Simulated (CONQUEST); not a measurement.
Runs of CONQUEST 1.3 on GaSb. It takes space group F-43m (No. 216, cubic). The conventional cell has a = 6.118 Å, b = 6.118 Å, c = 6.118 Å, α = 90.00°, β = 90.00°, γ = 90.00°. Sb (site symmetry -43m) is surrounded by 4 Ga at 2.65 Å. Around Ga (site symmetry -43m) lie 4 Sb at 2.65 Å. 

| potentials or basis | cell | gap on the mesh (eV) | pressure (GPa) | largest force (eV/Å) |
| --- | --- | --- | --- | --- |
| PseudoDojo NC PBE, SZP, grid cutoff 120 Ha | atoms moved at random, drawn with an rms of 0.05 Å | 0.11 | 5.2 | 0.76 |
| PseudoDojo NC PBE, DZP, grid cutoff 100 Ha | atoms moved at random, drawn with an rms of 0.05 Å | 0.14 | 2.8 | 0.64 |
| PseudoDojo NC PBE, DZP, grid cutoff 120 Ha | as given | none | (a) | - |
| PseudoDojo NC PBE, DZP, grid cutoff 120 Ha | atoms moved at random, drawn with an rms of 0.05 Å | 0.14 | 2.7 | 0.62 |
| PseudoDojo NC PBE, DZP, grid cutoff 300 Ha | atoms moved at random, drawn with an rms of 0.05 Å | 0.14 | 2.7 | 0.64 |
| PseudoDojo NC PBE, DZP, grid cutoff 150 Ha | atoms moved at random, drawn with an rms of 0.05 Å | 0.14 | 2.7 | 0.62 |
| PseudoDojo NC PBE, DZ, grid cutoff 120 Ha | atoms moved at random, drawn with an rms of 0.05 Å | 0.16 | 2.8 | 0.60 |
| PseudoDojo NC PBE, SZ, grid cutoff 120 Ha | atoms moved at random, drawn with an rms of 0.05 Å | 0.05 | 5.8 | 0.83 |

Alike in all rows: task single point; level PBE; no spin polarisation; k mesh 6 × 6 × 5; smearing fermi-dirac 0.05 eV.

**Question.** Fill in the values left out.

**Answer.** (a) 2.5.

Caveats: the basis of atomic orbitals isn't converged, which shifts pressures, moduli and gaps; spin-orbit coupling is left out, which moves the levels of the heavy elements (some runs); an odd mesh through Γ misses points on the zone boundary, where band edges often lie (some runs); the box holds several primitive cells, so bands are folded and the points are those of the box's own zone (some runs); the atomic basis is small (some runs); the run breaks the cell's symmetry a little (some runs).

A k mesh can miss the band edges, and the runs leave out spin-orbit coupling on Ga, Sb.

A gap of «none» marks a metal or a gap under the smearing width.

Run times: 8 timed runs behind this (PBE single point) took 16 s to 2.4 min of wall time each (median 48 s), on one thread of Intel Xeon 6975P-C (Granite Rapids) or Intel Xeon Platinum 8375C (Ice Lake). Launch command: `Conquest`. The hosts were shared, so the times are rough.
